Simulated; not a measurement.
The system is TiAs.

```
As Ti
1.0
     3.65000    0.00000    0.00000
    -1.82500    3.16099    0.00000
     0.00000    0.00000   12.30000
As Ti
4 4
Direct
  0.66667 0.33333 0.25000
  0.33333 0.66667 0.75000
  0.00000 0.00000 0.50000
  0.00000 0.00000 0.00000
  0.66667 0.33333 0.87500
  0.33333 0.66667 0.37500
  0.66667 0.33333 0.62500
  0.33333 0.66667 0.12500
```

Base run:

* Program: an electronic-structure code
* Functional: PBEsol
* Potentials or basis: built-in PAW
* Cutoff: 420 eV (not typed: the program's choice for these potentials)
* k mesh: 8 × 8 × 3
* Occupations: fermi-dirac, width 0.05 eV
* Spin: no spin polarisation
* Hubbard terms: Ti d U = 5 eV

Its results: band gap on the k mesh none (metal or under the smearing width); pressure 1.6 GPa; largest force 0.403 eV/Å.

Task: The run is repeated on the same cell with these changes: hubbard terms from Ti d U = 5 eV to Ti d U = 1 eV. What comes out?

Result: Band gap on the k mesh none (metal or under the smearing width); pressure -5.0 GPa; largest force 0.830 eV/Å.

Caveats: U without spin polarisation on a metal has little footing; the PAW data sets come from PBE, with cores solved anew for the run's functional, which leaves a small shift of forces and pressure; the U is typed as a test and isn't derived for this compound.

Timing: of two timed runs behind this (PBEsol+U band structure; inputs of 8 atoms), the shorter needed 10 s of wall time and the longer 11 s, on 4 threads of Arm Neoverse V2. Launch command: `dft run input.yaml --threads 4 --pin off --max-ram 11264MiB --backend cpu --events-out ev --progress --plain --runs-dir out`. The hosts were shared, and the program was a development build.
